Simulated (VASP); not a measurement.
# BiTeI (P3m1) in VASP: settings compared

Aim: see how the results for BiTeI move with the level of theory and the settings. Levels: LDA, PBE, PBEsol. Tasks: band structure.

Everything below comes from runs of VASP 6.6.1. Logs are shortened: lines on timing, memory, paths and dates and some standing lists are left out, and cuts for length are marked.

**Experimental background.**

“Temperature dependent infrared spectroscopy of the Rashba spin-splitting semiconductor BiTeI”, 2012, arxiv:1209.1656 reports, for a bulk crystal of BiTeI: band gap 0.38 eV (optical).

From “Strongly spin-orbit coupled two-dimensional electron gas emerging near the surface of polar semiconductors”, 2012, arxiv:1212.1552, for a bulk crystal of BiTeI: band gap 0.36 eV (optical).

How close the calculation comes is told below.

### Step 1. Starting point

Symmetry: P3m1, No. 156, trigonal system. Conventional cell: a = 4.301 Å, b = 4.301 Å, c = 6.681 Å, α = 90.00°, β = 90.00°, γ = 120.00°. Around Bi (site symmetry 3m) lie 3 Te at 3.01 Å and 3 I at 3.24 Å. Te (site symmetry 3m) is surrounded by 3 Bi at 3.01 Å. Around I (site symmetry 3m) lie 3 Bi at 3.24 Å.

The cell is a database's computed one.

### Step 2. Band structure, LDA

INCAR reads:

```
PREC = Accurate
ENCUT = 520
EDIFF = 1E-6
ISMEAR = 0
SIGMA = 0.03
LREAL = False
LASPH = True
NELM = 80
ALGO = Normal
ISIF = 2
LWAVE = False
LCHARG = False
NBANDS = 21
ICORELEVEL = 1
```

KPOINTS reads:

```
Automatic mesh
0
Gamma
  9 9 4
```

POSCAR reads:

```
BiTeI                                   
1.0
    4.3012839359      0.0000000000     -0.0000000000
   -2.1506419680      3.7250211628     -0.0000000000
   -0.0000000000      0.0000000000      6.6805486491
  Bi              Te              I             
     1     1     1
Direct
     0.0000000000000000    0.0000000000000000    0.9210662521481480
     0.6666666699999979    0.3333333300000021    0.6660473947617719
     0.3333333300000021    0.6666666699999979    0.2321863430900775
```

KPOINTS_OPT reads:

```
explicit points
141
Reciprocal
 0.0000000000  0.0000000000  0.0000000000 1
 0.0357142857  0.0000000000  0.0000000000 1
 0.0714285714  0.0000000000  0.0000000000 1
 0.1071428571  0.0000000000  0.0000000000 1
 0.1428571429  0.0000000000  0.0000000000 1
 0.1785714286  0.0000000000  0.0000000000 1
[... 133 lines left out ...]
 0.5000000000  0.0000000000  0.5000000000 1
 0.5000000000  0.0000000000  0.0000000000 1
```

Potentials or basis: VASP PAW LDA potentials, release 64 (Bi_d, Te, I).

The run is started by

```sh
$ cat potpaw_LDA.64/Bi_d/POTCAR potpaw_LDA.64/Te/POTCAR potpaw_LDA.64/I/POTCAR > POTCAR
$ mpirun -np 1 vasp_std > vasp.out
```

OUTCAR:

```text
PREC = Accurate
   ENCUT = 520
   EDIFF = 1E-6
   ISMEAR = 0
   LREAL = False
   LASPH = True
   NELM = 80
   ISIF = 2

 ion  position               nearest neighbor table
   1  0.000  0.000  0.921-   2 3.01   2 3.01   2 3.01   3 3.24   3 3.24   3 3.24
   2  0.667  0.333  0.666-   1 3.01   1 3.01   1 3.01
   3  0.333  0.667  0.232-   1 3.24   1 3.24   1 3.24

  LATTYP: Found a hexagonal cell.
 ALAT       =     4.3012839359
 C/A-ratio  =     1.5531522096

  Lattice vectors:

 A1 = (   4.3012839359,   0.0000000000,   0.0000000000)
 A2 = (  -2.1506419680,   3.7250211628,   0.0000000000)
 A3 = (   0.0000000000,   0.0000000000,   6.6805486491)

Analysis of symmetry for initial positions (statically):
=====================================================================
 Subroutine PRICEL returns:
 Original cell was already a primitive cell.

 Routine SETGRP: Setting up the symmetry group for a
 hexagonal supercell.

 Subroutine GETGRP returns: Found  6 space group operations
 (whereof  6 operations were pure point group operations)
 out of a pool of 24 trial point group operations.

The static configuration has the point symmetry C_3v.

Analysis of symmetry for dynamics (positions and initial velocities):
=====================================================================
 Subroutine PRICEL returns:
 Original cell was already a primitive cell.

 Routine SETGRP: Setting up the symmetry group for a
 hexagonal supercell.

 Subroutine GETGRP returns: Found  6 space group operations
 (whereof  6 operations were pure point group operations)
 out of a pool of 24 trial point group operations.

The dynamic configuration has the point symmetry C_3v.

 Subroutine INISYM returns: Found  6 space group operations
 (whereof  6 operations are pure point group operations),
 and found     1 'primitive' translations

----------------------------------------------------------------------------------------

                                     Primitive cell

  volume of cell :     107.0382

  direct lattice vectors                    reciprocal lattice vectors
     4.301283936  0.000000000  0.000000000     0.232488721  0.134227425  0.000000000
    -2.150641968  3.725021163  0.000000000     0.000000000  0.268454851  0.000000000
     0.000000000  0.000000000  6.680548649     0.000000000  0.000000000  0.149688304

  length of vectors
     4.301283936  4.301283941  6.680548649     0.268454851  0.268454851  0.149688304

  position of ions in fractional coordinates (direct lattice)
     0.000000000  0.000000000  0.921066252
     0.666666670  0.333333330  0.666047395
     0.333333330  0.666666670  0.232186343

  ion indices of the primitive-cell ions
   primitive index   ion index
                 1           1
                 2           2
                 3           3

----------------------------------------------------------------------------------------

 KPOINTS: Automatic mesh

Automatic generation of k-mesh.
 Grid dimensions read from file:
 generate k-points for:    9    9    4

 Generating k-lattice:

  Cartesian coordinates                     Fractional coordinates (reciprocal lattice)
     0.025832080  0.014914158  0.000000000     0.111111111  0.000000000  0.000000000
     0.000000000  0.029828317  0.000000000     0.000000000  0.111111111  0.000000000
     0.000000000  0.000000000  0.037422076     0.000000000  0.000000000  0.250000000

  Length of vectors
     0.029828317  0.029828317  0.037422076

  Shift w.r.t. Gamma in fractional coordinates (k-lattice)
     0.000000000  0.000000000  0.000000000

 Subroutine IBZKPT returns following result:
 ===========================================

 Found     43 irreducible k-points:

 Following reciprocal coordinates:
            Coordinates               Weight
  0.000000  0.000000  0.000000      1.000000
  0.111111 -0.000000  0.000000      6.000000
  0.222222 -0.000000  0.000000      6.000000
  0.333333  0.000000  0.000000      6.000000
  0.444444 -0.000000  0.000000      6.000000
  0.111111  0.111111  0.000000      6.000000
[... 16 lines left out ...]
  0.222222  0.111111  0.250000     12.000000
 -0.111111  0.333333  0.250000     12.000000
 [... further k-points ...]
   k-points           NKPTS =     43   k-points in BZ     NKDIM =     43   number of bands    NBANDS=     21
   number of dos      NEDOS =    301   number of ions     NIONS =      3
   total plane-waves  NPLWV =  51200
   dimension x,y,z NGX =    32 NGY =   32 NGZ =   50
   dimension x,y,z NGXF=    64 NGYF=   64 NGZF=  100
   ions per type =               1   1   1
   NGX,Y,Z   is equivalent  to a cutoff of  12.37, 12.37, 12.44 a.u.
   NGXF,Y,Z  is equivalent  to a cutoff of  24.74, 24.74, 24.89 a.u.
 SYSTEM =  unknown system
   PREC   = accura    normal or accurate (medium, high low for compatibility)
   ISTART =      0    job   : 0-new  1-cont  2-samecut
   ICHARG =      2    charge: 1-file 2-atom 10-const
   ISPIN  =      1    spin polarized calculation?
   LNONCOLLINEAR =      F non collinear calculations
   LSORBIT =      F    spin-orbit coupling
   LASPH  =      T    aspherical Exc in radial PAW
   ENCUT  =  520.0 eV  38.22 Ry    6.18 a.u.   8.00  8.00 12.42*2*pi/ulx,y,z
   NELM   =     80;   NELMIN=  2; NELMDL= -5     # of ELM steps
   EDIFF  = 0.1E-05   stopping-criterion for ELM
   LREAL  =      F    real-space projection
   EDIFFG = 0.1E-04   stopping-criterion for IOM
   NSW    =      0    number of steps for IOM
   IBRION =     -1    ionic relax: 0-MD 1-quasi-New 2-CG
   NFREE  =      0    steps in history (QN), initial steepest desc. (CG)
   ISIF   =      2    stress and relaxation
   ISYM   =      2    0-nonsym 1-usesym 2-fastsym
   POTIM  = 0.5000    time-step for ionic-motion
   TEBEG  =    0.0;   TEEND  =   0.0 temperature during run
   PSTRESS=    0.0 pullay stress
   NELECT =      28.0000    total number of electrons
   NUPDOWN=      -1.0000    fix difference up-down
   EMIN   =  10.00;   EMAX   =-10.00  energy-range for DOS
   EFERMI =   0.00;   METHOD = LEGACY
   ISMEAR =     0;   SIGMA  =   0.03  broadening in eV -4-tet -1-fermi 0-gaus
   EFERMI_NEDOS =   21; number of points for ismear=-14 and -15
   IALGO  =     38    algorithm
   IMIX   =      4    mixing-type and parameters
     AMIX     =   0.40;   BMIX     =  1.00
     AMIX_MAG =   1.60;   BMIX_MAG =  1.00
  volume/ion in A,a.u.               =      35.68       240.78
  Fermi-wavevector in a.u.,A,eV,Ry     =   1.047003  1.978548 14.914909  1.096215
  Thomas-Fermi vector in A             =   2.181865
   LORBIT       =      0    0 simple, 1 ext, 2 COOP (PROOUT), +10 PAW based schemes
   GGA     = CA    functional components
   LHFCALC =     F    Hartree Fock is set to
   AEXX    =    0.0000 exact exchange contribution
   IVDW    =     0    specifies the selected vdW correction
   LEPSILON=     F    determine dielectric tensor
   LRPA    =     F    only Hartree local field effects (RPA)
 non-spin polarized calculation
 Gauss-broadening in eV      SIGMA  =   0.03
  energy-cutoff  :      520.00
  volume of cell :      107.04
 maximum number of plane-waves:      2916
   NGX = 15   NGY = 15   NGZ = 25

 number of electron      27.9999997 magnetization

 Free energy of the ion-electron system (eV)
  ---------------------------------------------------
  ext. energy  EPLUGINS =         0.00000000
  ---------------------------------------------------
  free energy    TOTEN  =       -11.37492635 eV

  energy without entropy =      -11.37492635  energy(sigma->0) =      -11.37492635

 the core state eigenenergies are
   1-  1s -89971.4135  2s -16171.9664  2p -13852.9676  3s  -3899.0231  3p  -3235.4908
       3d  -2567.8810  4s   -886.9902  4p   -669.1766  4d   -419.8065  4f   -144.0000
       5s   -147.7724  5p    -86.2348
   2-  1s -31425.8602  2s  -4816.4285  2p  -4329.5057  3s   -949.9501  3p   -791.0359
       3d   -549.1880  4s   -152.8757  4p   -103.4212  4d    -31.2266
   3-  1s -32771.4494  2s  -5060.7855  2p  -4548.3646  3s  -1012.8543  3p   -846.1461
       3d   -594.8698  4s   -168.7733  4p   -116.3170  4d    -39.6187

 E-fermi :   5.0795     XC(G=0):  -9.2882

 val. band max:        4.9534449757   @ k =   0.0000   0.0000   0.5000
 cond. band min:       5.9696347982   @ k =   0.0000   0.0000   0.5000
 fundamental gap:      1.0161898225
 Fermi energy:         5.0795387779

 k-point     1 :       0.0000    0.0000    0.0000
  band No.  band energies     occupation
      1     -17.8733      2.00000
      2     -17.8733      2.00000
      3     -17.8615      2.00000
      4     -17.8557      2.00000
      5     -17.8557      2.00000
      6      -8.4858      2.00000
[... 13 lines left out ...]
     20      11.8308      0.00000
     21      12.1279      0.00000

 k-point     2 :       0.1111   -0.0000    0.0000
  band No.  band energies     occupation
      1     -17.8748      2.00000
      2     -17.8721      2.00000
      3     -17.8604      2.00000
      4     -17.8563      2.00000
      5     -17.8552      2.00000
      6      -8.3911      2.00000
[... 13 lines left out ...]
     20      11.7611      0.00000
     21      12.0525      0.00000

 k-point     3 :       0.2222   -0.0000    0.0000
  band No.  band energies     occupation
      1     -17.8788      2.00000
      2     -17.8696      2.00000
      3     -17.8595      2.00000
      4     -17.8556      2.00000
      5     -17.8530      2.00000
      6      -8.1217      2.00000
[... 13 lines left out ...]
     20      12.2538      0.00000
     21      12.4364      0.00000
[... 166 lines left out ...]
     20      13.0261      0.00000
     21      13.8823      0.00000

 k-point    11 :       0.3333    0.2222    0.0000
  band No.  band energies     occupation
      1     -17.8826      2.00000
      2     -17.8722      2.00000
      3     -17.8572      2.00000
      4     -17.8516      2.00000
      5     -17.8482      2.00000
      6      -7.2928      2.00000
[... 13 lines left out ...]
     20      12.7884      0.00000
     21      13.9557      0.00000

 k-point    12 :       0.3333    0.3333    0.0000
  band No.  band energies     occupation
      1     -17.8804      2.00000
      2     -17.8747      2.00000
      3     -17.8527      2.00000
      4     -17.8526      2.00000
      5     -17.8510      2.00000
      6      -7.2129      2.00000
[... 10 lines left out ...]
     17       8.8103      0.00000
     18      10.7948      0.00000

------------------------ aborting loop because EDIFF is reached ----------------------------------------

  FORCE on cell =-STRESS in cart. coord.  units (eV):
  Direction    XX          YY          ZZ          XY          YZ          ZX
  --------------------------------------------------------------------------------------
  -------------------------------------------------------------------------------------
  Total        0.0078623      0.0078623      0.0017480     -0.0000000      0.0000000      0.0000000
  in kB        0.1176847      0.1176847      0.0261652     -0.0000000      0.0000000      0.0000000
  external PRESSURE =       0.0871782 kB  Pullay stress =       0.0000000 kB

 VOLUME and BASIS-vectors are now :
 -----------------------------------------------------------------------------
  energy-cutoff  :      520.00
  volume of cell :      107.04
      direct lattice vectors                 reciprocal lattice vectors
     4.301283936  0.000000000  0.000000000     0.232488721  0.134227425  0.000000000
    -2.150641968  3.725021163  0.000000000     0.000000000  0.268454851  0.000000000
     0.000000000  0.000000000  6.680548649     0.000000000  0.000000000  0.149688304

 POSITION                                       TOTAL-FORCE (eV/Angst)
 -----------------------------------------------------------------------------------
      0.00000      0.00000      6.15323         0.000000      0.000000     -0.000418
      2.15064      1.24167      4.44956         0.000000     -0.000000      0.000649
     -0.00000      2.48335      1.55113        -0.000000      0.000000     -0.000231
 -----------------------------------------------------------------------------------
    total drift:                                0.000005     -0.000003     -0.000304

  FREE ENERGIE OF THE ION-ELECTRON SYSTEM (eV)
  ---------------------------------------------------
  free  energy   TOTEN  =       -11.3749263511 eV

  energy  without entropy=      -11.3749263511  energy(sigma->0) =      -11.37492635
```

It took 82 s on 1 thread of Intel Xeon 6975P-C (Granite Rapids), shared host; peak memory 0.3 GiB.

Results:

```
Free energy             : -11.3749 eV
Pressure                : 0.0 GPa
Band gap on the k mesh  : 1.02 eV, direct
Band gap along the path : 1.00 eV, indirect (least direct gap 1.02 eV)
```

Levels at the corners of the path, in eV from the valence-band top:
```tsv
point	band 10	band 11	band 12	band 13	band 14	band 15	band 16	band 17	band 18	band 19
Γ	-1.52	-1.52	-1.06	-1.06	-0.93	1.53	1.99	1.99	5.70	6.22
M	-3.70	-3.00	-2.79	-0.96	-0.52	1.36	2.28	3.73	3.98	8.03
M	-3.70	-3.00	-2.79	-0.96	-0.52	1.36	2.28	3.73	3.98	8.03
K	-3.50	-3.27	-2.66	-2.50	-1.77	3.40	3.73	3.84	5.83	6.47
K	-3.50	-3.27	-2.66	-2.50	-1.77	3.40	3.73	3.84	5.83	6.47
Γ	-1.52	-1.52	-1.06	-1.06	-0.93	1.53	1.99	1.99	5.70	6.22
Γ	-1.52	-1.52	-1.06	-1.06	-0.93	1.53	1.99	1.99	5.70	6.22
A	-1.65	-1.65	-0.76	-0.76	-0.01	1.00	1.61	1.61	5.06	6.39
A	-1.65	-1.65	-0.76	-0.76	-0.01	1.00	1.61	1.61	5.06	6.39
L	-2.79	-2.68	-2.11	-1.67	-1.16	1.91	2.44	3.16	4.65	6.11
L	-2.79	-2.68	-2.11	-1.67	-1.16	1.91	2.44	3.16	4.65	6.11
H	-4.11	-4.03	-1.10	-0.85	-0.53	1.67	2.19	2.64	6.46	6.92
H	-4.11	-4.03	-1.10	-0.85	-0.53	1.67	2.19	2.64	6.46	6.92
A	-1.65	-1.65	-0.76	-0.76	-0.01	1.00	1.61	1.61	5.06	6.39
L	-2.79	-2.68	-2.11	-1.67	-1.16	1.91	2.44	3.16	4.65	6.11
M	-3.70	-3.00	-2.79	-0.96	-0.52	1.36	2.28	3.73	3.98	8.03
K	-3.50	-3.27	-2.66	-2.50	-1.77	3.40	3.73	3.84	5.83	6.47
H	-4.11	-4.03	-1.10	-0.85	-0.53	1.67	2.19	2.64	6.46	6.92
```

Core levels (eV, on the scale of the bands):
| atom | levels |
| --- | --- |
| 1 Bi | 1s -89971.4, 2s -16172.0, 2p -13853.0, 3s -3899.0, 3p -3235.5, 3d -2567.9, 4s -887.0, 4p -669.2, 4d -419.8, 4f -144.0, 5s -147.8, 5p -86.2 |
| 2 Te | 1s -31425.9, 2s -4816.4, 2p -4329.5, 3s -950.0, 3p -791.0, 3d -549.2, 4s -152.9, 4p -103.4, 4d -31.2 |
| 3 I | 1s -32771.4, 2s -5060.8, 2p -4548.4, 3s -1012.9, 3p -846.1, 3d -594.9, 4s -168.8, 4p -116.3, 4d -39.6 |

Caveat: spin-orbit coupling is left out, which as a rule narrows the gap of such compounds by several tenths of an eV.

### Step 3. Band structure, PBE

This run uses another cell than the first one, of 42.71 Å³/atom, 1.197 times its volume.

INCAR reads:

```
SYSTEM = BiTeI
PREC = Accurate
ENCUT = 520
EDIFF = 1E-7
ISMEAR = 0
SIGMA = 0.03
LREAL = .False.
LASPH = .True.
NELM = 80
ALGO = Normal
ISIF = 2
LWAVE = .False.
LCHARG = .False.
GGA = PE
NBANDS = 21
ICORELEVEL = 1
```

KPOINTS reads:

```
Automatic mesh
0
Gamma
  9 9 4
  0 0 0
```

POSCAR reads:

```
BiTeI                                   
1.0
    4.4275178794     -0.0000000000      0.0000000000
   -2.2137589397      3.8343429651     -0.0000000000
    0.0000000000     -0.0000000000      7.5477637310
  Bi              Te              I             
     1     1     1
Direct
     0.0000000000000000    0.0000000000000000    0.9228862181397093
     0.6666666699999979    0.3333333300000021    0.6975067486987869
     0.3333333300000021    0.6666666699999979    0.1989070231614943
```

KPOINTS_OPT reads:

```
explicit points
186
Reciprocal
 0.0000000000  0.0000000000  0.0000000000 1
 0.0263157895  0.0000000000  0.0000000000 1
 0.0526315789  0.0000000000  0.0000000000 1
 0.0789473684  0.0000000000  0.0000000000 1
 0.1052631579  0.0000000000  0.0000000000 1
 0.1315789474  0.0000000000  0.0000000000 1
[... 178 lines left out ...]
 0.5000000000  0.0000000000  0.5000000000 1
 0.5000000000  0.0000000000  0.0000000000 1
```

Potentials or basis: VASP PAW PBE potentials, release 64 (Bi_d, Te, I).

The run is started by

```sh
$ cat potpaw_PBE.64/Bi_d/POTCAR potpaw_PBE.64/Te/POTCAR potpaw_PBE.64/I/POTCAR > POTCAR
$ mpirun -np 1 vasp_std > vasp.out
```

It took 3.9 min on 1 thread of Intel Xeon Platinum 8488C (Sapphire Rapids), shared host; peak memory 0.39 GiB.

Results (log left out):

```
Free energy             : -9.6758 eV
Pressure                : 0.0 GPa
Largest force           : 0.003 eV/Å
Band gap on the k mesh  : 1.32 eV, indirect (least direct gap 1.47 eV)
Band gap along the path : 1.31 eV, indirect (least direct gap 1.46 eV)
```

Forces on the atoms (eV/Å):
```
Bi   0.000  0.000  0.003
Te   0.000  0.000 -0.002
I    0.000  0.000 -0.002
```

Levels at the corners of the path, in eV from the valence-band top:
| point | band 11 | band 12 | band 13 | band 14 | band 15 | band 16 | band 17 | band 18 |
| --- | --- | --- | --- | --- | --- | --- | --- | --- |
| Γ | -1.13 | -0.62 | -0.57 | -0.57 | 1.56 | 2.17 | 2.17 | 5.77 |
| M | -2.33 | -1.61 | -0.74 | -0.56 | 1.94 | 2.92 | 3.75 | 4.73 |
| M | -2.33 | -1.61 | -0.74 | -0.56 | 1.94 | 2.92 | 3.75 | 4.73 |
| K | -2.85 | -1.53 | -1.37 | -0.81 | 3.23 | 3.58 | 3.72 | 6.26 |
| K | -2.85 | -1.53 | -1.37 | -0.81 | 3.23 | 3.58 | 3.72 | 6.26 |
| Γ | -1.13 | -0.62 | -0.57 | -0.57 | 1.56 | 2.17 | 2.17 | 5.77 |
| Γ | -1.13 | -0.62 | -0.57 | -0.57 | 1.56 | 2.17 | 2.17 | 5.77 |
| A | -1.16 | -0.50 | -0.50 | -0.16 | 1.31 | 2.08 | 2.08 | 6.07 |
| A | -1.16 | -0.50 | -0.50 | -0.16 | 1.31 | 2.08 | 2.08 | 6.07 |
| L | -2.26 | -1.26 | -1.00 | -0.91 | 2.44 | 2.78 | 3.20 | 5.03 |
| L | -2.26 | -1.26 | -1.00 | -0.91 | 2.44 | 2.78 | 3.20 | 5.03 |
| H | -3.09 | -1.01 | -0.82 | -0.45 | 2.43 | 2.86 | 3.29 | 6.80 |
| H | -3.09 | -1.01 | -0.82 | -0.45 | 2.43 | 2.86 | 3.29 | 6.80 |
| A | -1.16 | -0.50 | -0.50 | -0.16 | 1.31 | 2.08 | 2.08 | 6.07 |
| L | -2.26 | -1.26 | -1.00 | -0.91 | 2.44 | 2.78 | 3.20 | 5.03 |
| M | -2.33 | -1.61 | -0.74 | -0.56 | 1.94 | 2.92 | 3.75 | 4.73 |
| K | -2.85 | -1.53 | -1.37 | -0.81 | 3.23 | 3.58 | 3.72 | 6.26 |
| H | -3.09 | -1.01 | -0.82 | -0.45 | 2.43 | 2.86 | 3.29 | 6.80 |

Core levels (eV, on the scale of the bands):
| atom | levels |
| --- | --- |
| 1 Bi | 1s -90632.3, 2s -16275.0, 2p -13915.4, 3s -3923.0, 3p -3249.2, 3d -2574.1, 4s -894.7, 4p -674.1, 4d -422.3, 4f -145.1, 5s -150.2, 5p -88.3 |
| 2 Te | 1s -31612.3, 2s -4839.8, 2p -4343.2, 3s -956.0, 3p -794.7, 3d -550.9, 4s -155.5, 4p -105.5, 4d -32.8 |
| 3 I | 1s -32967.1, 2s -5085.3, 2p -4562.7, 3s -1019.0, 3p -849.8, 3d -596.5, 4s -171.3, 4p -118.3, 4d -41.1 |

Caveat: spin-orbit coupling is left out, which as a rule narrows the gap of such compounds by several tenths of an eV; this functional lacks dispersion, which binds the layers, so the pressure and a relaxed spacing across them are unreliable.

(Part 1 of 2 ends here.)
